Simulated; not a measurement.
Crystal: Sr3SnO.

```
CELL_PARAMETERS angstrom
5.12000 0.00000 0.00000
0.00000 5.12000 0.00000
0.00000 0.00000 5.12000
ATOMIC_POSITIONS crystal
Sn 0.00000 0.00000 0.00000
Sr 0.50000 0.50000 0.00000
Sr 0.50000 0.00000 0.50000
Sr 0.00000 0.50000 0.50000
O 0.50000 0.50000 0.50000
```

- Program: an electronic-structure code
- Task: relaxation of cell and atoms
- Functional: PBEsol
- Dispersion: D3(BJ)
- Potentials or basis: built-in PAW
- Cutoff: 420 eV (not typed: the program's choice for these potentials)
- k mesh: 5 × 5 × 5
- Occupations: fermi-dirac, width 0.05 eV
- Spin: no spin polarisation

At the start: volume 26.84 Å³/atom.

Task: Where does the relaxation end?

Result: It ends after 7 steps and the volume is 25.32 Å³/atom (-5.7 %); space group Pm-3m (No. 221, to 0.05 Å).

The path:
| step | energy change (eV) | largest force (eV/Å) | volume (Å³) |
| --- | --- | --- | --- |
| 1 | 0.0000 | 0.0000 | 134.22 |
| 2 | -0.0504 | 0.0000 | 122.42 |
| 3 | -0.0731 | 0.0000 | 127.12 |
| 4 | -0.0736 | 0.0000 | 126.73 |
| 5 | -0.0697 | 0.0000 | 126.73 |
| 6 | -0.0698 | 0.0000 | 126.59 |
| 7 | -0.0697 | 0.0000 | 126.59 |

Final structure:
```
CELL_PARAMETERS angstrom
5.02108 0.00000 0.00000
0.00000 5.02108 0.00000
0.00000 0.00000 5.02108
ATOMIC_POSITIONS crystal
Sn 0.00000 0.00000 0.00000
Sr 0.50000 0.50000 0.00000
Sr 0.50000 0.00000 0.50000
Sr 0.00000 0.50000 0.50000
O 0.50000 0.50000 0.50000
```

Caveat: the plane-wave basis is chosen anew once the cell has moved, so the energies of steps on either side of that aren't comparable; pairwise dispersion overbinds metals, which lowers pressure and volume; the PAW data sets come from PBE, with cores solved anew for the run's functional, which leaves a small shift of forces and pressure.

Timing: the PBEsol+D3(BJ) cell relaxation behind this (5 atoms in its input) needed 9.2 s of wall time on 2 threads of Arm Neoverse V1, with a peak memory of 0.4 GiB. The command was `dft run input.yaml --threads 2 --pin off --max-ram 5120MiB --backend cpu --events-out ev --progress --plain --runs-dir out`. The host was shared, so the time is rough. The program was a development build.
